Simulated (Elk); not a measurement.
Here is an Elk 11.2.3 (patched build) calculation.

The input elk.in:

```
tasks
  0
  21

xctype
  3

rgkmax
  8.0

gmaxvr
  14.0

lmaxapw
  10

lmaxo
  10

nrmtscf
  1.5

nempty
  8

epspot
  1e-06

epsengy
  1e-05

maxscl
  120

stype
  3

swidth
  0.001837466

tforce
  .true.

plot1d
  10 80
  0.0 0.0 0.0
  0.0 -0.5 0.0
  -0.5 -0.5 0.0
  -0.5 0.0 0.0
  0.0 0.0 0.0
  0.0 0.0 -0.5
  0.0 -0.5 -0.5
  -0.5 -0.5 -0.5
  -0.5 0.0 -0.5
  0.0 0.0 -0.5

sppath
  './'

avec
  8.52266482206 0.00000000000 0.00000000000
  0.00000000000 5.31579958857 0.00000000000
  0.00000000000 0.00000000000 9.08580320720

atoms
  2
  'Rh.in'
  2
  0.7500000000 0.5000000000 0.3280000000   0.000 0.000 0.000
  0.2500000000 0.5000000000 0.6720000000   0.000 0.000 0.000
  'Nb.in'
  2
  0.7500000000 0.0000000000 0.8180000000   0.000 0.000 0.000
  0.2500000000 0.0000000000 0.1820000000   0.000 0.000 0.000

ngridk
  6 9 6
```

Contents of Rh.in:

```
 'Rh'                                       : spsymb
 'rhodium'                                  : spname
  -45.0000                                  : spzn
   187585.2511                              : spmass
  0.298142E-06    2.4300    45.1320    600    : rminsp, rmt, rmaxsp, nrmt
  15                                        : nstsp
   1   0   1   2.00000  T                   : nsp, lsp, ksp, occsp, spcore
   2   0   1   2.00000  T
   2   1   1   2.00000  T
   2   1   2   4.00000  T
   3   0   1   2.00000  T
   3   1   1   2.00000  T
   3   1   2   4.00000  T
   3   2   2   4.00000  T
   3   2   3   6.00000  T
   4   0   1   2.00000  F
   4   1   1   2.00000  F
   4   1   2   4.00000  F
   4   2   2   4.00000  F
   4   2   3   4.00000  F
   5   0   1   1.00000  F
   1                                        : apword
    0.1500   0  F                           : apwe0, apwdm, apwve
   0                                        : nlx
   6                                        : nlorb
   0   2                                    : lorbl, lorbord
    0.1500   0  F                           : lorbe0, lorbdm, lorbve
    0.1500   1  F
   1   2                                    : lorbl, lorbord
    0.1500   0  F                           : lorbe0, lorbdm, lorbve
    0.1500   1  F
   2   2                                    : lorbl, lorbord
    0.1500   0  F                           : lorbe0, lorbdm, lorbve
    0.1500   1  F
   0   2                                    : lorbl, lorbord
    0.1500   0  F                           : lorbe0, lorbdm, lorbve
   -3.0301   0  T
   1   2                                    : lorbl, lorbord
    0.1500   0  F                           : lorbe0, lorbdm, lorbve
   -1.8089   0  T
   2   2                                    : lorbl, lorbord
    0.1500   0  F                           : lorbe0, lorbdm, lorbve
   -0.2190   0  T
```

File Nb.in:

```
 'Nb'                                       : spsymb
 'niobium'                                  : spname
  -41.0000                                  : spzn
   169357.9704                              : spmass
  0.312348E-06    2.4300    48.5558    600    : rminsp, rmt, rmaxsp, nrmt
  15                                        : nstsp
   1   0   1   2.00000  T                   : nsp, lsp, ksp, occsp, spcore
   2   0   1   2.00000  T
   2   1   1   2.00000  T
   2   1   2   4.00000  T
   3   0   1   2.00000  T
   3   1   1   2.00000  T
   3   1   2   4.00000  T
   3   2   2   4.00000  T
   3   2   3   6.00000  T
   4   0   1   2.00000  F
   4   1   1   2.00000  F
   4   1   2   4.00000  F
   4   2   2   3.00000  F
   4   2   3   1.00000  F
   5   0   1   1.00000  F
   1                                        : apword
    0.1500   0  F                           : apwe0, apwdm, apwve
   0                                        : nlx
   6                                        : nlorb
   0   2                                    : lorbl, lorbord
    0.1500   0  F                           : lorbe0, lorbdm, lorbve
    0.1500   1  F
   1   2                                    : lorbl, lorbord
    0.1500   0  F                           : lorbe0, lorbdm, lorbve
    0.1500   1  F
   2   2                                    : lorbl, lorbord
    0.1500   0  F                           : lorbe0, lorbdm, lorbve
    0.1500   1  F
   0   2                                    : lorbl, lorbord
    0.1500   0  F                           : lorbe0, lorbdm, lorbve
   -2.1446   0  T
   1   2                                    : lorbl, lorbord
    0.1500   0  F                           : lorbe0, lorbdm, lorbve
   -1.2440   0  T
   2   2                                    : lorbl, lorbord
    0.1500   0  F                           : lorbe0, lorbdm, lorbve
   -0.1141   0  T
```

Potentials or basis: APW+lo.

Launch:

```bash
$ OMP_NUM_THREADS=4 elk
```

**Question.** What does it give for the band gap along the path?

**Answer.** None (metal or under the smearing width).

**Question.** Predict the largest force.

**Answer.** 0.652 eV/Å.

**Question.** What does it give for the density of states at the Fermi level?

**Answer.** 4.82 states/eV per cell.

Forces on the atoms (eV/Å):
```
Rh   0.000  0.000 -0.652
Rh   0.000  0.000  0.652
Nb   0.000  0.000 -0.402
Nb   0.000  0.000  0.402
```

Timing: the LDA band structure behind this (4 atoms in its input) took 93 s on 4 threads of Arm Neoverse V2. The host was shared, so the time is rough.
